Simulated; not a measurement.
The system is FeI2.

```
I Fe
1.0
     4.04000    0.00000    0.00000
    -2.02000    3.49874    0.00000
     0.00000    0.00000    6.75000
I Fe
2 1
Direct
  0.66667 0.33333 0.75000
  0.33333 0.66667 0.25000
  0.00000 0.00000 0.00000
```

| Quantity | Value |
| --- | --- |
| Program | unnamed code |
| Task | relaxation of cell and atoms |
| Functional | BLYP |
| Dispersion | D3(BJ) |
| Potentials or basis | built-in PAW |
| Cutoff | 420 eV (not typed: the program's choice for these potentials) |
| k mesh | 8 × 8 × 4 |
| Occupations | fermi-dirac, width 0.05 eV |
| Spin | collinear spin, ferromagnetic start |
| Starting moments | [0.0, 0.0, 3.0] μB |

At the start: volume 31.80 Å³/atom.

Task: Where does the relaxation end?

Result: It ends after 10 steps and the volume is 29.79 Å³/atom (-6.3 %); space group P-3m1 (No. 164, to 0.05 Å); moment 4.00 μB per cell.

Step by step:
| step | energy change (eV) | largest force (eV/Å) | volume (Å³) |
| --- | --- | --- | --- |
| 1 | 0.0000 | 0.3750 | 95.41 |
| 2 | -0.0054 | 2.7982 | 90.38 |
| 3 | -0.0203 | 0.4007 | 92.57 |
| 4 | -0.0282 | 0.2292 | 93.36 |
| 5 | -0.0426 | 0.1375 | 91.57 |
| 6 | -0.0548 | 0.0656 | 88.96 |
| 7 | -0.0560 | 0.0266 | 89.54 |
| 8 | -0.0563 | 0.0089 | 89.36 |
| 9 | -0.0564 | 0.0026 | 89.36 |
| 10 | -0.0552 | 0.0026 | 89.36 |

Final structure:
```
CELL_PARAMETERS angstrom
3.97681 0.00000 0.00000
-1.98840 3.44402 0.00000
0.00000 0.00000 6.52429
ATOMIC_POSITIONS crystal
I 0.66667 0.33333 0.74951
I 0.33333 0.66667 0.25049
Fe 0.00000 0.00000 0.00000
```

Caveat: the plane-wave basis is chosen anew once the cell has moved, so the energies of steps on either side of that aren't comparable; the PAW data sets come from PBE, with cores solved anew for the run's functional, which leaves a small shift of forces and pressure.

Timing: the BLYP+D3(BJ) cell relaxation behind this (3 atoms in its input) took 54 s (wall time) on 2 threads of Intel Xeon Platinum 8175M (Skylake/Cascade Lake), with a peak memory of 0.55 GiB. Command: `dft run input.yaml --threads 2 --pin off --max-ram 5632MiB --backend cpu --events-out ev --progress --plain --runs-dir out`. The host was shared with other jobs. The program was a development build.
